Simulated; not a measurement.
## What internal relaxation does to the elastic constants of HfS

Theory: DFT LDA, scalar-relativistic, plane waves, PAW. Cutoff 420 eV, 12×12×12 k-points (Γ-centred), Fermi-Dirac smearing of 0.15 eV. No spin polarisation.

Equilibrium structure at this level:
```
CELL_PARAMETERS angstrom
3.33576 0.00000 0.00000
-1.66788 2.88885 0.00000
0.00000 0.00000 3.37730
ATOMIC_POSITIONS crystal
Hf 0.00000 0.00000 0.00000
S 0.66667 0.33333 0.50000
```

In a metal, frequencies and elastic constants depend on the k mesh and the smearing, soft modes and shear constants most. Spin–orbit coupling is left out, which matters for heavy elements. A semilocal functional can close a gap that the real compound has.

Clamped-ion constants (GPa, Voigt order; atoms follow the strain homogeneously):
```
281.1  89.0 128.2   0.0   0.0   0.0
 89.0 281.1 128.2   0.0   0.0   0.0
128.2 128.2 322.6   0.0   0.0   0.0
  0.0   0.0   0.0 164.3   0.0   0.0
  0.0   0.0   0.0   0.0 164.3   0.0
  0.0   0.0   0.0   0.0   0.0  96.0
```

What are the constants once the atoms relax in each strained cell?

## Answers

```
265.2 104.8 128.2   0.0   0.0   0.0
104.8 265.2 128.2   0.0   0.0   0.0
128.2 128.2 322.6   0.0   0.0   0.0
  0.0   0.0   0.0 164.3   0.0   0.0
  0.0   0.0   0.0   0.0 164.3   0.0
  0.0   0.0   0.0   0.0   0.0  80.2
```
The Voigt shear modulus goes from 120.9 to 114.6 GPa and the Voigt bulk modulus doesn't change. Relaxation subtracts ΛᵀK⁻¹Λ/V, with Λ the forces that a strain puts on the atoms and K the zone-centre force constants. At a stable cell this can only lower the diagonal constants, and it acts only for strains that share their symmetry with an optical mode; elsewhere, and where the coupling is weak, the constants hardly move.

Cost: 2 runs of about 6.8 core-minutes in all, on Arm Neoverse V1, AMD EPYC 9R45 (Zen 5) (shared hosts).